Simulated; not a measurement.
## AlGaAs$_{2}$: stationary points along a deformation path

The calculation used an electronic-structure code, DFT PBEsol, scalar-relativistic, plane waves, PAW. Settings: plane waves to 420 eV, k-mesh 12×12×12 (Γ-centred), Gaussian smearing 0.05 eV. No spin polarisation. Energies are free energies at this smearing, counted from the undisturbed cell; pressure is positive in compression.

The starting cell (as given, not relaxed at this level; it stands at -0.1 GPa, and it needn't be the usual structure):

```xyz
4
Lattice="2.0057 1.1580 6.5459 -2.0057 1.1580 6.5459 0.0000 -2.3159 6.5459" Properties=species:S:1:pos:R:3 pbc="T T T"
Al    0.0000    0.0000   19.6329
Ga    0.0000    0.0000    9.8213
As    0.0000    0.0000    2.4516
As    0.0000    0.0000   12.2788
```

At fixed volume and fractional coordinates, lengths along (0.000, 0.000, 1.000) are scaled against those across it; ρ is that ratio over its starting value. V = 22.804 Å³/atom. Δσ is the stress along the axis less the mean stress across it (compression positive).

```csv
ρ,ΔE (meV/atom),Δσ (GPa),space group
0.800,433.1,44.96,R3m
0.850,217.7,30.26,R3m
0.920,53.5,13.99,R3m
0.960,12.4,6.49,R3m
1.000,0.0,0.06,R3m
1.050,15.8,-6.75,R3m
1.100,58.4,-12.41,R3m
1.200,198.4,-21.10,R3m
1.300,381.3,-26.46,R3m
```

Q: How does the stress give the slope of the energy, and where is the energy stationary?

A: Along the path d ln(length) is 2/3 d ln ρ on the axis and −1/3 d ln ρ across it, so dE/d ln ρ = −(2/3) V Δσ: the energy falls with ρ where Δσ is positive. Δσ vanishes or changes sign between ρ = 1.000 and 1.050, a minimum (near 1.00 by linear interpolation). Pairs of stationary points between two samples would go unseen, and could change a minimum read from distant neighbours into a maximum.

Q: Integrate that slope from ρ = 1 to 0.850 by the trapezoid rule.

A: With V/N in Å³ and 1 eV/Å³ = 160.2 GPa the slopes at ρ = 1.000, 0.960, 0.920, 0.850 are -5, -616, -1327, -2872 meV/atom per unit of ln ρ. The steps add 12.7 + 41.3 + 166.1 = 220.2 meV/atom, against 217.7 from the energies; the trapezoid rule misses the curvature of the slope within each step.

Forces appear on the atoms along this scan, and letting them relax would lower the energy and soften the response. The gap closes along the scan, which can put kinks into the curve.

Time and hardware: 9 of the runs behind this (PBEsol single point; inputs of 4 atoms) took 27 to 40 s of wall time each (median 29 s), on one thread of Intel Xeon Platinum 8488C (Sapphire Rapids). Launch command: `dft run input.yaml --threads 1 --pin off --max-ram 2560MiB --backend cpu --events-out ev --progress --plain --runs-dir out`. The hosts were shared, and the program was a development build.
